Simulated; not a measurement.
The system is EuNi2As2.

```
CELL_PARAMETERS angstrom
-2.04372 2.04372 5.06339
2.04372 -2.04372 5.06339
2.04372 2.04372 -5.06339
ATOMIC_POSITIONS crystal
Eu 0.00000 0.00000 0.00000
As 0.36460 0.36460 0.00000
As 0.63540 0.63540 0.00000
Ni 0.25000 0.75000 0.50000
Ni 0.75000 0.25000 0.50000
```

The cell is a database's computed one.

Program: an electronic-structure code. Alike in all runs: task single point; level PBE; potentials or basis built-in PAW; spin collinear, ferromagnetic start; cell as given; k mesh 8 × 8 × 8; cutoff (eV) 420; smearing fermi-dirac 0.05 eV.

Q: Order these runs on this cell by their pressure, lowest first.
A. fixed moment (μB) 4.5
B. fixed moment (μB) 18.0
C. fixed moment (μB) 13.5
D. fixed moment (μB) 11.2
E. fixed moment (μB) 2.2

A: A (3.9 GPa), E (8.2 GPa), D (10.7 GPa), C (18.7 GPa), B (41.5 GPa).

Caveats: the total moment is fixed, so each spin has its own Fermi level; the thresholds are loose for stress; the starting moments weren't kept (some runs); the pressure on the cell as given is tens of GPa (some runs).

Cost: 5 timed runs behind this (PBE single point; inputs of 5 atoms) took 36 to 85 s of wall time each (median 42 s), on 2 threads of Arm Neoverse V1. The hosts were shared with other jobs. The program was a development build.
